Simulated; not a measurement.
## FeI2 under changes of volume

One of the cells (31.804 Å³/atom); the others are scaled copies at fixed shape and fractional positions:

```
I Fe
1.0
     4.04000    0.00000    0.00000
    -2.02000    3.49874    0.00000
     0.00000    0.00000    6.75000
I Fe
2 1
Cartesian
  2.0200 1.1662 5.0625
  0.0000 2.3325 1.6875
  0.0000 0.0000 0.0000
```

```yaml
Program: an electronic-structure code
Functional: PBEsol
Potentials_or_basis: built-in PAW
Cutoff: "420 eV (not typed: the program's choice for these potentials)"
k_mesh: 8 × 8 × 4
Occupations: fermi-dirac, width 0.05 eV
Spin: collinear spin, ferromagnetic start
Starting_moments: "[0.0, 0.0, 3.0] μB"
```

```csv
volume (Å³/atom),energy over the lowest point (meV/atom),pressure (GPa),largest force (eV/Å)
29.895,0.00,-1.8,0.488
30.531,8.89,-2.5,0.586
31.167,20.42,-3.2,0.676
31.804,?,?,?
32.440,50.14,-4.2,0.833
33.076,67.79,-4.6,0.901
33.712,86.99,-5.0,0.964
```

Question: What does the run at 31.804 Å³/atom give?

Answer: Energy over the lowest point 34.27 meV/atom; pressure -3.7 GPa; largest force 0.758 eV/Å.

Worked out: A Birch-Murnaghan fit of order 3 (a polynomial in V^(-2/3)) to the other rows has no minimum within the range. It gives 34.28 meV/atom at 31.804 Å³/atom, against the run's 34.27, and -dE/dV = -3.8 GPa, against -3.7.

Energies are extrapolated to zero smearing.

Caveats: the cell's inner coordinates are idealised or old, which leaves forces on the atoms; this functional lacks dispersion, which binds the layers, so the pressure and a relaxed spacing across them are unreliable; the PAW data sets come from PBE, with cores solved anew for the run's functional, which leaves a small shift of forces and pressure.

Cost: 7 timed runs behind this (PBEsol single point; inputs of 3 atoms) took 9.2 to 12 s of wall time each (median 9.8 s), on 2 threads of Arm Neoverse V1. Launch command: `dft run input.yaml --threads 2 --pin off --max-ram 5120MiB --backend cpu --events-out ev --progress --plain --runs-dir out`. The hosts were shared, so the times are rough. The program was a development build.
